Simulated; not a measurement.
Runs of the program on CaC2. Symmetry: I4/mmm, No. 139, tetragonal system. Conventional cell: a = 3.869 Å, b = 3.869 Å, c = 6.404 Å, α = 90.00°, β = 90.00°, γ = 90.00°. Around Ca (site symmetry 4/mmm) lie 10 C at 2.58 to 2.81 Å. C (site symmetry 4mm) has 1 C at 1.25 Å as nearest neighbours. The cell comes from a database or a generator and needn't be the stable form of this composition.

| task | level | cell | cutoff (eV) | smearing | points for each segment of the path | gap on the mesh (eV) | pressure (GPa) | relaxed volume (Å³/atom) | largest force (eV/Å) |
| --- | --- | --- | --- | --- | --- | --- | --- | --- | --- |
| relaxation of cell and atoms | PBEsol | relaxed | 420 | fermi-dirac 0.05 eV | - | 1.05 | 0.0 | (c) | - |
| band structure | PBEsol | as given | 420 | fermi-dirac 0.05 eV | 14 | (a) | (b) | - | 0.59 |
| relaxation of cell and atoms | BLYP | relaxed | 420 | fermi-dirac 0.05 eV | - | 1.72 | 0.0 | 16.75 | - |
| band structure | r2SCAN+rVV10 | as given | 500 | gaussian 0.01 eV | 14 | 1.62 | -1.0 | - | 0.06 |

Alike in all rows: potentials or basis built-in PAW; no spin polarisation; k mesh 10 × 10 × 10.

Q: Estimate the missing entries.

A: (a) 1.22; (b) -1.4; (c) 15.42.

Caveats: the PAW data sets come from PBE, with cores solved anew for the run's functional, which leaves a small shift of forces and pressure; the plane-wave basis is chosen anew once the cell has moved, so the energies of steps on either side of that aren't comparable (some runs); the potentials were made for another functional, which shifts forces and pressure (some runs).

A k mesh can miss the band edges.

Not every run made on this cell is shown here.

Cost: 4 timed runs behind this (inputs of 3 atoms) took 9.1 to 17 s of wall time each, on 1 to 2 threads of Intel Xeon Platinum 8259CL (Skylake/Cascade Lake) or Intel Xeon at 2.3 GHz. For example: PBEsol band structure, 9.1 s on one thread; PBEsol cell relaxation, 13 s on 2 threads; BLYP cell relaxation, 17 s on 2 threads. This isn't a like-for-like benchmark. The hosts were shared with other jobs. The program was a development build.
